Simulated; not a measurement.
## Ga2Cu: zone-centre modes under pressure

Ga2Cu, P4/mmm, a = 2.804 Å, c = 5.747 Å. The structure is a COD entry; whether it is the stable form wasn't checked. The program: PBEsol, PAW, 420 eV, Γ-centred 16×16×8 mesh on 3 atoms, Fermi-Dirac smearing 0.15 eV; no spin polarisation. Cell and atoms are relaxed at each pressure with the symmetry kept; optical modes at Γ by linear response, in cm⁻¹, matched by rank (the highest 3 distinct ones).

```tsv
P (GPa)	V (Å³/atom)	ω1	ω2	ω3
0	15.056	148.6	191.1	238.5
8	14.005	?	?	?
25	12.639	198.2	263.8	319.9
```

Q: Get each mode's Grüneisen parameter γ = −d ln ω/d ln V from the other rows and predict the missing frequencies.

A: ln(V/V0) = 0.0000, -0.0724, -0.1750; a line through ln(ω/ω0) of the 2 known rows gives ω1: γ = 1.646, predicted 167.4, computed 168.7; ω2: γ = 1.842, predicted 218.4, computed 219.7; ω3: γ = 1.678, predicted 269.3, computed 271.1. The worst miss is 0.8 %, or 6 % of the shift under pressure, so a constant γ serves at that level. In a metal these frequencies hang on the mesh and smearing.

Timing: 3 timed runs behind this (PBEsol phonon) needed 2.9 to 3.9 min of wall time each, on one thread of Arm Neoverse V2. Launch command: `dft run input.yaml --threads 1 --pin off --max-ram 3072MiB --backend cpu --events-out ev --progress --plain --runs-dir out`. The hosts were shared, so the times are rough. The program was a development build.
